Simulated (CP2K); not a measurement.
Crystal: CaC2.

```
CELL_PARAMETERS angstrom
4.21148 0.00000 0.00000
0.65784 4.15978 0.00000
-2.43466 -2.07989 2.73551
ATOMIC_POSITIONS crystal
Ca 0.00000 0.00000 0.00000
C 0.40211 0.40211 0.00000
C 0.59789 0.59789 0.00000
```

The cell comes from a database or a generator and needn't be the stable form of this composition.

Base run:

| Property | Result |
| --- | --- |
| Program | CP2K 2026.2 |
| Functional | PBEsol |
| Potentials or basis | POTENTIAL_UZH Ca GTH-PBE-q10, C GTH-PBE-q4; TZV2P-MOLOPT-PBE-GTH basis |
| Density cutoff | 7483 eV |
| k mesh | 10 × 10 × 10 |
| Occupations | fermi-dirac, width 0.05 eV |
| Spin | no spin polarisation |

Its results: band gap on the k mesh 1.22 eV, indirect (least direct gap 2.28 eV); pressure -0.7 GPa; largest force 0.927 eV/Å.

Task: The run is repeated on the same cell with these changes: potentials or basis from POTENTIAL_UZH Ca GTH-PBE-q10, C GTH-PBE-q4; TZV2P-MOLOPT-PBE-GTH basis to POTENTIAL_UZH Ca GTH-PBE-q10, C GTH-PBE-q4; ccGRB-D basis; basis sets from Ca TZV2P-MOLOPT-PBE-GTH-q10, C TZV2P-MOLOPT-PBE-GTH-q4 to Ca ccGRB-D-q10, C ccGRB-D-q4. What comes out?

Result: Band gap on the k mesh 1.62 eV, indirect (least direct gap 2.85 eV); pressure 8.4 GPa; largest force 3.237 eV/Å.

Caveats: the potentials were made for another functional, which shifts forces and pressure; the basis of atomic orbitals isn't converged, which shifts pressures, moduli and gaps.

Of two timed runs behind this (PBEsol band structure; inputs of 3 atoms), the shorter took 27 s of wall time and the longer 1.9 min, on one thread of Arm Neoverse V1. Launch command: `OMP_NUM_THREADS=1 cp2k.psmp -i cac2_bands.inp -o cac2_bands.out`. The hosts were shared, so the times are rough.
